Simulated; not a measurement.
# Bi2Te2Se (R-3m): further runs, part 2 of 2

Earlier steps stand in the parts before.

### 3 Band structure, r2SCAN

input.yaml

```yaml
crystal:
  lattice:
    - [2.1609687617, 1.2476358963, 10.5855712543]
    - [-2.1609687617, 1.2476358963, 10.5855712543]
    - [0.0, -2.4952717926, 10.5855712543]
  atoms:
    - { symbol: Bi, position: [0.39172124, 0.39172124, 0.39172124] }
    - { symbol: Bi, position: [0.60827876, 0.60827876, 0.60827876] }
    - { symbol: Te, position: [0.78040487, 0.78040487, 0.78040487] }
    - { symbol: Te, position: [0.21959513, 0.21959513, 0.21959513] }
    - { symbol: Se, position: [0.0, 0.0, 0.0] }
hamiltonian:
  xc: r2scan
  pseudopotentials: { kind: paw }
kpoints:
  mp_grid: { grid: [7, 7, 7] }
  band_path:
    path:
      - [[0.0, 0.0, 0.0], [0.5, 0.0, 0.0], [0.5, 0.1759276236, -0.1759276236]]
      - [[0.8240723764, 0.5, 0.1759276236], [0.5, 0.5, 0.5], [0.0, 0.0, 0.0], [0.3379638118, 0.0, -0.3379638118]]
      - [[0.6620361882, 0.3379638118, 0.0], [0.5, 0.5, 0.0], [0.6620361882, 0.6620361882, 0.1759276236], [0.5, 0.5, 0.5]]
      - [[0.5, 0.0, 0.0], [0.8240723764, 0.3379638118, 0.3379638118]]
    npoints: 14
scf:
  occupations: { method: fermi_dirac, width: 0.05 }
  n_extra_bands: 12
output:
  forces: true
  stress: true
  eigenvalues: true
  fatbands: false
  write_density: true
  write_potential: true
  elf: true
  volumetric_format: npy
```

Potentials or basis: built-in PAW.

Run with:

```bash
$ dft run input.yaml --threads 2 --pin off --max-ram 5632MiB --backend cpu --events-out ev --progress --plain --runs-dir out
```

Output:

```text
[... 83 lines left out ...]
  k-point 1: bands = ["-40.0172", "-40.0154", "-40.0154", "-40.0017", "-40.0017", "-29.2482", "-29.2480", "-29.2478", "-29.2475", "-29.2387", "-29.2386", "-29.2383", "-29.2382", "-29.2335", "-29.2333", "-15.8825", "-15.8794", "-15.8776", "-15.8751", "-15.8683", "-15.8673", "-15.8660", "-15.8651", "-15.8628", "-15.8613", "-6.0912", "-4.8383", "-4.0360", "-1.1598", "-0.7831", "4.9295", "5.2312", "5.5569", "5.7792", "6.5405", "6.7610", "6.9646", "7.0658", "7.2793", "9.3691", "9.7961", "9.9340", "10.3723", "10.6696", "11.0022", "13.5255", "14.1563", "15.1228", "15.1303", "15.3254", "15.8990"]
  k-point 2: bands = ["-40.0172", "-40.0154", "-40.0154", "-40.0017", "-40.0016", "-29.2482", "-29.2478", "-29.2474", "-29.2469", "-29.2389", "-29.2386", "-29.2385", "-29.2380", "-29.2330", "-29.2329", "-15.8884", "-15.8838", "-15.8727", "-15.8716", "-15.8700", "-15.8674", "-15.8645", "-15.8622", "-15.8605", "-15.8598", "-5.6302", "-4.3505", "-3.7853", "-1.6606", "-1.2919", "3.7063", "4.6513", "4.8297", "4.9932", "5.9409", "6.0681", "6.7915", "6.9503", "7.3746", "9.2199", "10.0771", "10.3684", "10.9606", "11.2863", "12.1913", "12.6267", "14.5334", "14.8234", "15.9466", "16.0752", "16.1712"]
  k-point 43: bands = ["-40.0172", "-40.0154", "-40.0154", "-40.0017", "-40.0017", "-29.2482", "-29.2480", "-29.2478", "-29.2475", "-29.2387", "-29.2386", "-29.2383", "-29.2382", "-29.2335", "-29.2332", "-15.8825", "-15.8794", "-15.8776", "-15.8751", "-15.8683", "-15.8673", "-15.8660", "-15.8651", "-15.8628", "-15.8613", "-6.0788", "-4.9247", "-3.9061", "-1.4479", "-0.5396", "4.8870", "5.4738", "5.5741", "5.8034", "6.1136", "6.4234", "7.1020", "7.2223", "7.6492", "9.1189", "9.6498", "9.9117", "10.5439", "10.7914", "11.0367", "13.5823", "14.3216", "14.7327", "15.1254", "15.2312", "15.7352"]
```

bands.tsv:

```text
[... 153 lines left out ...]
5.166401	-48.216022	-48.214324	-48.214299	-48.200544	-48.200449	-37.446999	-37.446768	-37.445805	-37.445225	-37.437974	-37.437507	-37.437459	-37.436780	-37.431531	-37.431444	-24.093613	-24.087390	-24.073088	-24.071174	-24.068478	-24.065827	-24.058351	-24.057022	-24.056480	-24.054160	-13.171125	-11.915198	-11.703591	-10.583686	-10.257392	-5.263944	-3.997041	-3.777725	-3.618093	-2.554204	-2.479571	-1.547296	-1.481684	-1.421256	1.385476	1.722545	2.067543	2.915066	3.429363	3.953249	4.649192	5.818309	7.384146	8.695941	8.906025	9.664067
```

rho_z.tsv:

```text
# z_ang	rho[e/angstrom^3]
# format = dft-planar-average/11
# lattice	2.160968762	1.247635896	10.585571254
# lattice	-2.160968762	1.247635896	10.585571254
# lattice	0.000000000	-2.495271793	10.585571254
# sites	5
# site	83	0.000000000	0.000000000	12.439779294
# site	83	0.000000000	0.000000000	19.316934469
# site	52	0.000000000	0.000000000	24.783094076
# site	52	0.000000000	0.000000000	6.973619687
# site	34	0.000000000	0.000000000	0.000000000
0.000000	5.582756e-1
0.339865	5.267374e-1
0.679731	4.598935e-1
1.019596	4.092674e-1
1.359462	4.003311e-1
1.699327	4.246222e-1
[... 24 lines left out ...]
10.195962	4.598935e-1
10.535828	5.267374e-1
```

It took 39 s on 2 threads of Intel Xeon Platinum 8259CL at 2.50GHz (Skylake/Cascade Lake), shared host; peak memory 1.4 GiB.

Results:

- Free energy: -44291.5967 eV
- Pressure: 0.0 GPa
- Largest force: 0.056 eV/Å
- Band gap on the k mesh: 0.73 eV, direct
- Band gap along the path: 0.73 eV, direct

Forces in eV/Å, atoms in the order of the input:
```
Bi   0.000  0.000  0.056
Bi   0.000  0.000 -0.056
Te   0.000  0.000 -0.032
Te   0.000  0.000  0.032
Se   0.000  0.000  0.000
```

Levels at the corners of the path, in eV from the valence-band top:
```tsv
point	band 35	band 36	band 37	band 38	band 39	band 40	band 41	band 42	band 43	band 44
Γ	-1.12	-1.12	-0.72	-0.72	0.00	0.73	1.51	1.51	2.45	2.72
L	-2.57	-2.30	-1.67	-0.95	-0.58	1.34	2.16	3.10	3.39	4.07
B1	-2.78	-2.40	-1.57	-0.82	-0.61	1.83	2.55	3.12	3.73	4.48
B	-2.78	-2.40	-1.57	-0.82	-0.61	1.83	2.55	3.12	3.73	4.48
Z	-1.04	-1.04	-0.83	-0.83	-0.49	1.05	1.66	1.66	2.37	2.55
Γ	-1.12	-1.12	-0.72	-0.72	0.00	0.73	1.51	1.51	2.45	2.72
X	-2.60	-2.57	-1.54	-0.88	-0.60	1.84	2.77	2.87	3.92	4.28
Q	-2.60	-2.57	-1.54	-0.88	-0.60	1.84	2.77	2.87	3.92	4.28
F	-2.13	-1.82	-1.40	-1.17	-0.99	1.89	1.94	2.58	3.26	3.67
P1	-2.18	-2.10	-1.17	-1.11	-1.05	1.76	2.10	2.44	3.29	3.80
Z	-1.04	-1.04	-0.83	-0.83	-0.49	1.05	1.66	1.66	2.37	2.55
L	-2.57	-2.30	-1.67	-0.95	-0.58	1.34	2.16	3.10	3.39	4.07
P	-2.18	-2.10	-1.17	-1.11	-1.05	1.76	2.10	2.44	3.29	3.80
```

Caveat: spin-orbit coupling is left out, which as a rule narrows the gap of such compounds by several tenths of an eV; the PAW data sets come from PBE, with cores solved anew for the run's functional, which leaves a small shift of forces and pressure. r2SCAN opens gaps a little over a GGA but as a rule still falls short of measured ones.

### 4 Band structure, PBEsol, spin-orbit coupling, no magnetisation

Edit input.yaml of step 3 so:

```diff
@@ -12,4 +12,7 @@
 hamiltonian:
-  xc: r2scan
-  pseudopotentials: { kind: paw }
+  xc: pbesol
+  pseudopotentials: { kind: paw_fr }
+magnetization:
+  noncollinear: true
+  spin_orbit: true
 kpoints:
@@ -31,5 +34 @@
   fatbands: false
-  write_density: true
-  write_potential: true
-  elf: true
-  volumetric_format: npy
```

Run with:

```bash
$ dft run input.yaml --threads 2 --pin off --max-ram 5632MiB --backend cpu --events-out ev --progress --plain --runs-dir out
```

It took 3.1 min on 2 threads of Intel Xeon Platinum 8259CL at 2.50GHz (Skylake/Cascade Lake), shared host; peak memory 2.1 GiB.

It converged, with:

| Quantity | Value |
| --- | --- |
| Free energy | -43799.5239 eV |
| Pressure | -1.0 GPa |
| Largest force | 0.100 eV/Å |
| Band gap on the k mesh | 0.16 eV, indirect (least direct gap 0.23 eV) |
| Band gap along the path | 0.15 eV, indirect (least direct gap 0.23 eV) |

Forces on the atoms (eV/Å):
```
Bi   0.000  0.000 -0.100
Bi   0.000  0.000  0.100
Te   0.000  0.000  0.094
Te   0.000  0.000 -0.094
Se   0.000  0.000  0.000
```

Stress tensor (GPa, compression positive):
```
-1.02  0.00  0.00
 0.00 -1.02  0.00
 0.00  0.00 -1.11
```

Levels at the corners of the path, in eV from the valence-band top:
| point | band 75 | band 76 | band 77 | band 78 | band 79 | band 80 | band 81 | band 82 |
| --- | --- | --- | --- | --- | --- | --- | --- | --- |
| Γ | -0.30 | -0.30 | -0.08 | -0.08 | 0.15 | 0.15 | 1.18 | 1.18 |
| L | -0.86 | -0.86 | -0.40 | -0.40 | 0.79 | 0.79 | 2.16 | 2.16 |
| B1 | -0.75 | -0.75 | -0.54 | -0.54 | 1.27 | 1.27 | 2.19 | 2.19 |
| B | -0.75 | -0.75 | -0.54 | -0.54 | 1.27 | 1.27 | 2.19 | 2.19 |
| Z | -0.42 | -0.42 | -0.24 | -0.24 | 0.24 | 0.24 | 1.07 | 1.07 |
| Γ | -0.30 | -0.30 | -0.08 | -0.08 | 0.15 | 0.15 | 1.18 | 1.18 |
| X | -0.81 | -0.81 | -0.53 | -0.53 | 1.29 | 1.29 | 2.25 | 2.25 |
| Q | -0.81 | -0.81 | -0.53 | -0.53 | 1.29 | 1.29 | 2.25 | 2.25 |
| F | -1.00 | -1.00 | -0.78 | -0.78 | 1.16 | 1.16 | 1.92 | 1.92 |
| P1 | -0.86 | -0.86 | -0.80 | -0.80 | 1.11 | 1.11 | 1.97 | 1.97 |
| Z | -0.42 | -0.42 | -0.24 | -0.24 | 0.24 | 0.24 | 1.07 | 1.07 |
| L | -0.86 | -0.86 | -0.40 | -0.40 | 0.79 | 0.79 | 2.16 | 2.16 |
| P | -0.86 | -0.86 | -0.80 | -0.80 | 1.11 | 1.11 | 1.97 | 1.97 |

Caveat: the PAW data sets come from PBE, with cores solved anew for the run's functional, which leaves a small shift of forces and pressure.

### 5 Summary

```csv
level,spin,cutoff (eV),gap on the mesh (eV),pressure (GPa),largest force (eV/Å)
LDA,off,420,0.37,-2.6,0.14
r2SCAN,off,500,0.73,0.0,0.06
PBEsol,"SOC, no magnetisation",420,0.16,-1.0,0.10
```

Alike in all rows: task band structure; potentials or basis built-in PAW; cell as given; k mesh 7 × 7 × 7; smearing fermi-dirac 0.05 eV.

The pressure there spans -2.6 GPa (LDA) to 0.0 GPa (r2SCAN); a positive pressure means that this level wants a larger cell, a negative one a smaller.

Caveats: the PAW data sets come from PBE, with cores solved anew for the run's functional, which leaves a small shift of forces and pressure; spin-orbit coupling is left out, which as a rule narrows the gap of such compounds by several tenths of an eV (some runs).

Total energies depend on the potentials used, so only differences within one code and one set of settings carry meaning.
